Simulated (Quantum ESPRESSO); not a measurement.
YbSi2:

```
CELL_PARAMETERS angstrom
3.77100 0.00000 0.00000
-1.88550 3.26578 0.00000
0.00000 0.00000 4.09800
ATOMIC_POSITIONS crystal
Yb 0.00000 0.00000 0.00000
Si 0.66667 0.33333 0.50000
Si 0.33333 0.66667 0.50000
```

- Program: Quantum ESPRESSO 7.5
- Task: single point
- Functional: PBEsol
- Potentials or basis: SSSP 1.3 efficiency PBE
- Cutoff: 748 eV
- Density cutoff: 5987 eV
- k mesh: 8 × 8 × 7
- Occupations: fermi-dirac, width 0.05 eV
- Spin: collinear spin, ferromagnetic start
- Starting moments: [1.0, 0.0, 0.0] μB

On this cell: pressure 11.1 GPa; largest force under 0.003 eV/Å; net moment 0.00 μB per cell; band gap on the k mesh none (metal or under the smearing width).

The same run follows on a disturbed copy (atoms moved at random, drawn with an rms of 0.05 Å):

```
Yb Si
1.0
     3.77100    0.00000    0.00000
    -1.88550    3.26578    0.00000
     0.00000    0.00000    4.09800
Yb Si
1 2
Cartesian
  -0.0249 -0.0179 0.0127
  1.9513 1.0904 2.0319
  -0.0109 2.1655 2.0767
```

Question: What changes?

Answer: The energy (extrapolated to zero smearing) moves by +23.0 meV/atom; pressure 11.5 GPa; largest force 1.779 eV/Å; net moment 0.00 μB per cell; band gap on the k mesh none (metal or under the smearing width).

Forces in eV/Å, atoms in the order of the input:
```
Yb   0.301  0.058 -0.068
Si  -1.727 -0.428 -0.033
Si   1.426  0.370  0.101
```

Stress tensor (GPa, compression positive):
```
20.58  4.92  0.08
 4.92 18.34  0.04
 0.08  0.04 -4.32
```

Caveats: the potentials were made for another functional, which shifts forces and pressure; spin-orbit coupling is left out, which moves the levels of the heavy elements; without U or exact exchange the f levels are misplaced, which can close gaps and shift moments and volumes.

Run times: of two timed runs behind this (PBEsol single point; inputs of 3 atoms), the shorter took 2.4 min of wall time and the longer 7.1 min, on 2 MPI ranks of Arm Neoverse V1. Launch command of the longer: `OMP_NUM_THREADS=1 mpirun -n 2 pw.x -nk 2 -in pw.in > pw.out`. The hosts were shared, so the times are rough.
